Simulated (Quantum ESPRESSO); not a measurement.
SiC (Moissanite 3C):

```
Si C
1.0
     0.00000    2.17900    2.17900
     2.17900    0.00000    2.17900
     2.17900    2.17900    0.00000
Si C
1 1
Direct
  0.00000 0.00000 0.00000
  0.75000 0.75000 0.75000
```

| Item | Value |
| --- | --- |
| Program | Quantum ESPRESSO 7.5 |
| Task | phonons |
| Functional | vdW-DF-cx |
| Potentials or basis | PseudoDojo 0.4.1 SR PBE standard |
| Cutoff | 1116 eV |
| Density cutoff | 4463 eV |
| k mesh | 6 × 6 × 6, shifted |
| Occupations | fermi-dirac, width 0.05 eV |
| Spin | no spin polarisation |
| Mixing beta | 0.5 |
| Most SCF iterations | 120 |
| SCF threshold | 4e-10 Ry |

The first run showed a gap, so the response started from a second, tighter run with fixed occupations.

The run gives a transverse optical frequency of 792 cm⁻¹, an electronic dielectric constant of 6.95 and Born charges of ±2.71 e.

Question: What are the longitudinal frequency and the static dielectric constant?

Answer: The longitudinal mode lies at 961 cm⁻¹, 169 cm⁻¹ over the transverse one, and the static constant is 10.26. The two agree with the Lyddane-Sachs-Teller relation: (961/792)² = 1.47 and 10.26/6.95 = 1.48.

Time and hardware: the vdW-DF-cx phonon run behind this took 4.6 min of wall time on one thread of Arm Neoverse V2. The host was shared with other jobs, which can slow a run.
